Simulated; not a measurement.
Write the native input for the program that does the following.

```
Task                : band structure
Functional          : LDA
Potentials or basis : all-electron LAPW, scalar-relativistic
Cutoff              : 256 eV (chosen from the basis error)
Basis error allowed : 0.001 eV/atom
k mesh              : 9 × 9 × 8
Occupations         : fermi-dirac, width 0.05 eV
Spin                : no spin polarisation
```

The system is NbRu.

```
Ru Nb
1.0
     3.00000    0.00000    0.00000
     0.00000    3.00000    0.00000
     0.00000    0.00000    3.38000
Ru Nb
1 1
Direct
  0.50000 0.50000 0.50000
  0.00000 0.00000 0.00000
```

These files were run (other wordings do the same):

input.yaml

```yaml
crystal:
  lattice:
    - [3.0, 0.0, 0.0]
    - [0.0, 3.0, 0.0]
    - [0.0, 0.0, 3.38]
  atoms:
    - { symbol: Ru, position: [0.5, 0.5, 0.5] }
    - { symbol: Nb, position: [0.0, 0.0, 0.0] }
kpoints:
  mp_grid: { grid: [9, 9, 8] }
  band_path:
    path:
      - [0.0, 0.0, 0.0]
      - [0.0, 0.5, 0.0]
      - [0.5, 0.5, 0.0]
      - [0.0, 0.0, 0.0]
      - [0.0, 0.0, 0.5]
      - [0.0, 0.5, 0.5]
      - [0.5, 0.5, 0.5]
      - [0.0, 0.0, 0.5]
    npoints: 6
scf:
  occupations: { method: fermi_dirac, width: 0.05 }
hamiltonian:
  xc: lda
  pseudopotentials: { kind: all_electron, lapw: { basis_error: 0.001 } }
output:
  forces: true
  stress: true
  eigenvalues: true
```

Potentials or basis: all-electron LAPW, scalar-relativistic.

Run with:

```bash
$ dft run input.yaml --threads 1 --pin off --max-ram 3072MiB --backend cpu --events-out ev --progress --plain --runs-dir out
```

It gave:

The pressure is -0.4 GPa and the band gap along the path is none (metal or under the smearing width).

It took 22 s on 1 thread of AMD EPYC 7R43 64-Core Processor (Zen 3) (shared host), peak memory 0.46 GiB.
